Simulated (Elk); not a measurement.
# Density of states of GdP

```
Gd P
1.0
     0.00000    2.86994    2.86994
     2.86994    0.00000    2.86994
     2.86994    2.86994    0.00000
Gd P
1 1
Cartesian
  0.0000 0.0000 0.0000
  2.8699 2.8699 2.8699
```

Structure from Materials Project entry mp-510401 (possibly hypothetical), not relaxed further.

Where the f shell is localised, expect the real compound to differ from this run without U.

Runs of this kind can end on a higher state of the open shell or of the magnetic order, so this needn't be the ground state of the method.

Spin–orbit coupling is left out, though it moves levels of the heavy atoms by tenths of an eV or more.

Theory: Elk 11.2.3 with local patches, DFT, PBE, all-electron APW+lo, Dirac cores, scalar-relativistic bands.

Numerical set-up: a Γ-centred 9×9×9 k mesh, Fermi–Dirac smearing of 0.0544 eV, R·Kmax = 8 on the mean sphere radius, lmax = 10, spin-polarised from start moments Gd1 up, ending with a cell moment of 6.99 μB; Elk's stock basis has no local orbital for empty d or f shells, so empty levels can lie too high; no run of a second program bears this one out, and levels, gaps and moments can depend on Elk's basis and start.

States per eV and cell, averaged over 0.4 eV, from -9.8 to 5.9 eV, with energies (bin centres) from the Fermi level; empty bins are left out. The partial columns, the largest 5 alone, are parts inside the muffin-tin spheres by angular momentum, or the part between the spheres (interstitial), summed over atoms of an element and both spins.

| E (eV) | spin-up | spin-down | Gd f | interstitial | Gd d | P p | P s |
| --- | --- | --- | --- | --- | --- | --- | --- |
| -9.7 | 0.21 | 0.17 | 0.00 | 0.13 | 0.00 | 0.00 | 0.22 |
| -9.3 | 0.83 | 0.70 | 0.01 | 0.47 | 0.04 | 0.00 | 0.94 |
| -8.9 | 1.24 | 1.28 | 0.02 | 0.73 | 0.08 | 0.00 | 1.59 |
| -8.5 | 0.25 | 0.40 | 0.01 | 0.18 | 0.01 | 0.00 | 0.41 |
| -4.7 | 6.04 | 0.00 | 5.92 | 0.08 | 0.00 | 0.03 | 0.00 |
| -4.3 | 12.11 | 0.00 | 11.87 | 0.17 | 0.01 | 0.05 | 0.00 |
| -3.9 | 0.14 | 0.05 | 0.02 | 0.09 | 0.01 | 0.04 | 0.00 |
| -3.5 | 0.42 | 0.28 | 0.03 | 0.35 | 0.05 | 0.19 | 0.01 |
| -3.1 | 0.75 | 0.65 | 0.05 | 0.70 | 0.11 | 0.41 | 0.02 |
| -2.7 | 0.73 | 0.79 | 0.04 | 0.74 | 0.12 | 0.47 | 0.02 |
| -2.3 | 0.64 | 0.54 | 0.02 | 0.57 | 0.11 | 0.38 | 0.01 |
| -2.0 | 1.63 | 1.18 | 0.04 | 1.23 | 0.41 | 0.98 | 0.01 |
| -1.6 | 1.66 | 2.24 | 0.11 | 1.63 | 0.59 | 1.41 | 0.01 |
| -1.2 | 0.96 | 1.40 | 0.14 | 0.96 | 0.31 | 0.86 | 0.00 |
| -0.8 | 0.55 | 0.58 | 0.11 | 0.43 | 0.13 | 0.42 | 0.00 |
| -0.4 | 0.23 | 0.08 | 0.03 | 0.11 | 0.04 | 0.12 | 0.00 |
| 0.0 | 0.09 | 0.03 | 0.01 | 0.05 | 0.02 | 0.03 | 0.00 |
| 0.4 | 0.11 | 1.55 | 1.30 | 0.21 | 0.10 | 0.03 | 0.00 |
| 0.7 | 0.18 | 11.09 | 10.56 | 0.43 | 0.18 | 0.06 | 0.00 |
| 1.1 | 0.29 | 5.37 | 5.09 | 0.27 | 0.18 | 0.08 | 0.00 |
| 1.5 | 0.40 | 0.32 | 0.20 | 0.23 | 0.20 | 0.07 | 0.00 |
| 1.9 | 0.49 | 0.33 | 0.12 | 0.31 | 0.29 | 0.07 | 0.00 |
| 2.3 | 0.67 | 0.43 | 0.09 | 0.42 | 0.43 | 0.09 | 0.01 |
| 2.7 | 0.70 | 0.50 | 0.08 | 0.46 | 0.51 | 0.09 | 0.01 |
| 3.1 | 0.64 | 0.66 | 0.07 | 0.48 | 0.58 | 0.09 | 0.01 |
| 3.4 | 1.04 | 0.67 | 0.06 | 0.59 | 0.84 | 0.10 | 0.02 |
| 3.8 | 1.50 | 0.60 | 0.05 | 0.66 | 1.14 | 0.11 | 0.03 |
| 4.2 | 1.52 | 0.84 | 0.04 | 0.72 | 1.29 | 0.12 | 0.03 |
| 4.6 | 1.31 | 1.32 | 0.05 | 0.78 | 1.42 | 0.15 | 0.04 |
| 5.0 | 1.17 | 1.44 | 0.04 | 0.74 | 1.43 | 0.16 | 0.05 |
| 5.4 | 0.99 | 1.42 | 0.03 | 0.73 | 1.18 | 0.15 | 0.08 |
| 5.8 | 0.85 | 1.15 | 0.03 | 0.61 | 0.93 | 0.15 | 0.08 |

(1) Which of the resolved shells contributes most within 0.3 eV of the Fermi level?

(2) Where is the centre of the filled Gd f states between -15 eV and the top of the filled states?

## Answers

(1) Gd f, with 29 % of all states there; Gd d follows with 18 %.

(2) -4.29 eV from the Fermi level.

The Elk run behind this (2 atoms in its input) needed 2.7 min (wall time) on one thread (processor not recorded).
